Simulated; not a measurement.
EuCo2As2:

```xyz
5
Lattice="-2.0119 2.0119 5.2085 2.0119 -2.0119 5.2085 2.0119 2.0119 -5.2085" Properties=species:S:1:pos:R:3 pbc="T T T"
Eu    0.0000    0.0000    0.0000
As    0.0000    0.0000    6.6661
As    0.0000    0.0000    3.7508
Co    2.0119    0.0000    2.6042
Co    0.0000    2.0119    2.6042
```

The cell is a database's computed one.

```yaml
Program: an electronic-structure code
Task: relaxation of cell and atoms
Functional: PBE
Potentials_or_basis: built-in PAW
Cutoff: "420 eV (not typed: the program's choice for these potentials)"
k_mesh: 9 × 9 × 9
Occupations: fermi-dirac, width 0.05 eV
Spin: collinear spin, ferromagnetic start
Starting_moments: "[7.0, 0.0, 0.0, 2.0, 2.0] μB"
```

At the start: volume 16.87 Å³/atom.

**Question.** How do energy, volume and symmetry change on relaxing?

**Answer.** It ends after 5 steps and the volume is 16.97 Å³/atom (+0.6 %); space group I4/mmm (No. 139, to 0.05 Å); moment 8.36 μB per cell.

Step by step:
```tsv
step	energy change (eV)	largest force (eV/Å)	volume (Å³)
1	0.0000	0.4214	84.33
2	-0.0137	0.1246	84.42
3	-0.0152	0.0022	84.88
4	-0.0153	0.0039	84.84
5	-0.0155	0.0039	84.84
```

Final structure:
```yaml
crystal:
  lattice:
    - [-2.00926, 2.00926, 5.25400]
    - [2.00926, -2.00926, 5.25400]
    - [2.00926, 2.00926, -5.25400]
  atoms:
    - { symbol: Eu, position: [0.00000, 0.00000, 0.00000] }
    - { symbol: As, position: [0.63709, 0.63709, 0.00000] }
    - { symbol: As, position: [0.36291, 0.36291, 0.00000] }
    - { symbol: Co, position: [0.25000, 0.75000, 0.50000] }
    - { symbol: Co, position: [0.75000, 0.25000, 0.50000] }
```

Caveat: the plane-wave basis is chosen anew once the cell has moved, so the energies of steps on either side of that aren't comparable; without U or exact exchange the f levels are misplaced, which can close gaps and shift moments and volumes.

Timing: the PBE cell relaxation behind this (5 atoms in its input) took 4.9 min (wall time) on 2 threads of Intel Xeon Platinum 8375C (Ice Lake), with a peak memory of 1.1 GiB. Command: `dft run input.yaml --threads 2 --pin off --max-ram 5632MiB --backend cpu --events-out ev --progress --plain --runs-dir out`. The host was shared, so the time is rough. The program was a development build.
